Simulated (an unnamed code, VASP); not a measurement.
# CsBr in VASP and in the unnamed code

```
CELL_PARAMETERS angstrom
4.28600 0.00000 0.00000
0.00000 4.28600 0.00000
0.00000 0.00000 4.15742
ATOMIC_POSITIONS crystal
Cs 0.00000 0.00000 0.00000
Br 0.50000 0.50000 0.50000
```

Change from the starting cell: strain +0.000 along x and y, -0.030 along z, atoms carried along.

Alike in both runs: task single point; functional PBE; k mesh 6 × 6 × 6; occupations gaussian, width 0.05 eV; no spin polarisation.

|  | VASP | unnamed code |
| --- | --- | --- |
| version | VASP 6.6.1 | unnamed code |
| potentials or method | VASP PAW PBE potentials, release 64 (Cs_sv, Br) | scalar-relativistic, plane waves, PAW |
| plane-wave cutoff (eV) | 520 | 420 |
| valence electrons in the cell | 16 | 16 |

VASP gave:

* gap on the k mesh at the Fermi level (eV): 4.53
* least direct gap on the mesh (eV): 4.53
* pressure (GPa): 1.7
* largest component of the traceless stress (GPa): 0.48

**Question.** Estimate the unnamed code's values.

**Answer.** gap on the k mesh at the Fermi level (eV): 4.55; least direct gap on the mesh (eV): 4.55; pressure (GPa): 1.6; largest component of the traceless stress (GPa): 0.48.

Caveats: spin-orbit coupling is left out, which moves the levels of the heavy elements. A k mesh can miss the band edges.

Cost of the runs:

- unnamed code: 3.2 s of wall time on 1 thread of an Arm Neoverse V1, started by `dft run input.yaml --threads 1 --pin off --max-ram 2560MiB --backend cpu --events-out ev --progress --plain --runs-dir out`.

Each run was timed once on a host shared with other jobs, which can slow it. A run may also have computed things that aren't shown. The unnamed code was a development build.
